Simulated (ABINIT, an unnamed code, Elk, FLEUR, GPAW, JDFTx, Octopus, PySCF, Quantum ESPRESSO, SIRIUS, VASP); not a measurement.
## CuI: 12 runs at one level of theory

```
I Cu
1.0
     0.00000    3.03150    3.03150
     3.03150    0.00000    3.03150
     3.03150    3.03150    0.00000
I Cu
1 1
Direct
  0.00000 0.00000 0.00000
  0.75000 0.75000 0.75000
```

Alike in all runs: functional PBE; k mesh 8 × 8 × 8; occupations fermi-dirac, width 0.05 eV; no spin polarisation; no spin-orbit coupling. Pressure is positive in compression and, in plane waves, holds the error of the finite cutoff, which the unnamed code's Pulay term estimates and takes out.

```csv
program and potentials,plane-wave cutoff (eV),notes,band gap (eV),pressure (GPa)
"PySCF, DZVP-MOLOPT-SR/GTH-PBE (potentials made for PBE)",-,atomic basis; 9 valence electrons an atom on average,1.17,-
"unnamed code, unnamed-code PAW (earlier soft set)",420,18 valence electrons an atom on average; Pulay term of +0.06 GPa included,1.12,0.29
"SIRIUS, all-electron FP-LAPW, apw+lo standard",-,-,1.12,-
"GPAW, GPAW PAW data sets (gpaw-data 1.2.1)",600,9 valence electrons an atom on average,1.14,0.89
"unnamed code, all-electron LAPW, scalar-relativistic",-,-,1.12,0.33
"VASP, PBE PAW files Cu, I, 520 eV",520,9 valence electrons an atom on average,1.14,0.34
"Octopus, pseudodojo_pbe (PseudoDojo 0.5, PBE)",-,13 valence electrons an atom on average,1.09,-
"FLEUR, all-electron, FLAPW",-,-,1.11,-
"JDFTx, PseudoDojo-SR-PBE-0.5-standard with smoothed tails",1252,13 valence electrons an atom on average,1.09,0.14
"Quantum ESPRESSO, SSSP 1.3 efficiency PBE",748,9 valence electrons an atom on average,1.11,0.46
"ABINIT, JTH PAW PBE v2.0",707,13 valence electrons an atom on average,?,?
"Elk, all-electron APW+lo, large basis",-,-,1.12,-
```

Task: Estimate from the other rows what the run with ABINIT, JTH PAW PBE v2.0 gave.

Result: Band gap 1.11 eV; pressure 0.76 GPa. The other rows, which needn't bracket it: band gap 1.09 to 1.17; pressure 0.14 to 0.89.

Run times (inputs of 2 atoms): PBE single point in the unnamed code (2 runs), 2.3 to 20 s each on one thread. The hosts were shared, so the times are rough. The unnamed code was a development build. Quantum ESPRESSO was version 7.5.
